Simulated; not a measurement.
Sc2Al: pressure against volume

Sc2Al, P6_3/mmc, a = 4.899 Å, c = 6.160 Å. The structure is a Materials Project entry; whether it is the stable form wasn't checked. The program: PBE, PAW, 420 eV, Γ-centred 12×12×6 mesh on 6 atoms, Gaussian smearing 0.10 eV; no spin polarisation. Shape and atoms are relaxed at each volume; pressure is positive in compression.

```
V (Å³/atom) P (GPa)
     18.775    11.29
     19.415        ?
     20.055     4.86
     20.695     2.26
     21.335     0.00
     21.975    -1.95
     22.615    -3.65
     23.469    -5.57
```

Take V0 = 21.335 Å³/atom, fit the third-order Birch–Murnaghan form to the other rows, and predict the missing pressure.

With the Eulerian strain f = ½[(V0/V)^(2/3) − 1] and y = P/[3f(1 + 2f)^(5/2)], the form is the line y = B0 + 1.5 B0 (B0′ − 4) f. Rows (f, y): 0.04448, 68.4; 0.02105, 69.4; 0.01026, 69.8; -0.00976, 70.0; -0.01905, 70.4; -0.03079, 70.7. Means f = 0.002698, y = 69.783; Σ(Δf)² = 0.003889, ΣΔfΔy = -0.1115; the slope is their ratio. y = 69.86 − 28.67 f GPa, so B0 = 69.9 GPa and B0′ = 4 + 2 × (-28.67)/(3 × 69.86) = 3.73. At V = 19.415, f = 0.03244, y = 68.93 and P = 7.85 GPa. The run gave 7.85 GPa, the same to the digits shown.

Wall-clock times with 6 atoms in the input, where recorded: PBE cell relaxation, 40 s on one thread of Intel Xeon 6975P-C (Granite Rapids); PBE fixed-volume relaxation (7 runs), 67 s to 1.7 min each on one thread of Intel Xeon Platinum 8259CL (Skylake/Cascade Lake). The times give a sense of scale, and aren't a controlled comparison. The hosts were shared, and the program was a development build.
